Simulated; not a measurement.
Input and command of a calculation (plane waves; scalar-relativistic PAW potentials unless the input names others):

```yaml
crystal:
  lattice:
    - [-3.6685056985, 6.3540382577, 0.0]
    - [-3.6685056986, -6.3540382577, 0.0]
    - [0.0, 0.0, 11.6526799943]
  atoms:
    - { symbol: Sn, position: [0.6669949223, 0.3339447976, 0.6232700144] }
    - { symbol: Sn, position: [0.1674952445, 0.833662715, 0.6242695681] }
    - { symbol: Sn, position: [0.6669457737, 0.8328632913, 0.6232895777] }
    - { symbol: Sn, position: [0.8345443656, 0.1672811247, 0.1257969322] }
    - { symbol: Sn, position: [0.3325915786, 0.1670370141, 0.1259135641] }
    - { symbol: Sn, position: [0.8331044448, 0.6665669794, 0.1255063977] }
    - { symbol: Sn, position: [0.3325697147, 0.6655660325, 0.1259553207] }
    - { symbol: S, position: [0.8351620417, 0.1675749411, 0.7463009245], spin: 0.333 }
    - { symbol: S, position: [0.3325253877, 0.1690822879, 0.7464651472], spin: 0.333 }
    - { symbol: S, position: [0.8338525035, 0.6668982541, 0.751707769] }
    - { symbol: S, position: [0.3321052383, 0.6625479333, 0.746171439], spin: 0.333 }
    - { symbol: S, position: [0.1666363732, 0.3333333795, 0.2528119341] }
    - { symbol: S, position: [0.6669898528, 0.3338642967, 0.2528456384] }
    - { symbol: S, position: [0.1655876693, 0.8328704071, 0.2529554931] }
    - { symbol: S, position: [0.6669581525, 0.8332254165, 0.2528239973] }
    - { symbol: S, position: [0.4996276359, 0.4998125697, 0.9987339265] }
    - { symbol: S, position: [3.48614e-05, 0.4998751821, 0.9986377377] }
    - { symbol: S, position: [0.5000441573, 1.0000233676, 0.9980082669] }
    - { symbol: S, position: [-2.11714e-05, 1.0000922714, 0.9986437458] }
    - { symbol: S, position: [0.4999633424, -0.0001574527, 0.4955171568] }
    - { symbol: S, position: [0.0052467147, 0.0076875053, 0.5026866989], spin: 0.333 }
    - { symbol: S, position: [0.5059948436, 0.502827993, 0.4975486327], spin: 0.333 }
    - { symbol: S, position: [0.0045530405, 0.4980701875, 0.5021185827], spin: 0.333 }
  host:
    lattice:
      - [3.6685056985, 0.0, 0.0]
      - [-1.8342528492, 3.1770191289, 0.0]
      - [0.0, 0.0, 11.6526799943]
    atoms:
      - { symbol: Sn, position: [0.3333333333, 0.6666666667, 0.6250803662] }
      - { symbol: Sn, position: [0.6666666667, 0.3333333333, 0.1250803662] }
      - { symbol: S, position: [0.6666666667, 0.3333333333, 0.7518804125] }
      - { symbol: S, position: [0.3333333333, 0.6666666667, 0.2518804125] }
      - { symbol: S, position: [0.0, 0.0, -0.0019587787] }
      - { symbol: S, position: [0.0, 0.0, 0.4980412213] }
basis:
  ecutwfc: "30 meV"
  xc_grid: 2
kpoints:
  mp_grid: { grid: [2, 2, 2], shift: [0.0, 0.0, 0.0] }
hamiltonian:
  xc: pbe
  dispersion: d3bj
scf:
  occupations: { method: gaussian, width: 0.01 }
  max_iter: 80
output:
  forces: true
  eigenvalues: true
magnetization:
  spin_polarized: true
relax:
  adjacent_minimum: "off"
  f_tol: 0.025
  max_steps: 45
```

```bash
dft run input.yaml --threads 4 --pin off --max-ram 10240MiB --backend cpu --events-out ev --progress --plain --runs-dir out
```

What will the program do with this input?

The program refuses it, because of a cutoff in the wrong unit (basis.ecutwfc: 420 → "30 meV"). With the sound run's settings it is accepted.

Abridged log:
```
Error: inconsistent input (basis.ecutwfc, kpoints): the smallest per-k basis holds n_pw = 0 plane waves (k-point 1, counted from 0 among those solved) but the deck needs at least 98 band(s) per channel, and no run solves more bands than the smallest per-k basis has plane waves; raise basis.ecutwfc until the smallest per-k basis, which caps the automatic band count, holds at least 98 plane waves
```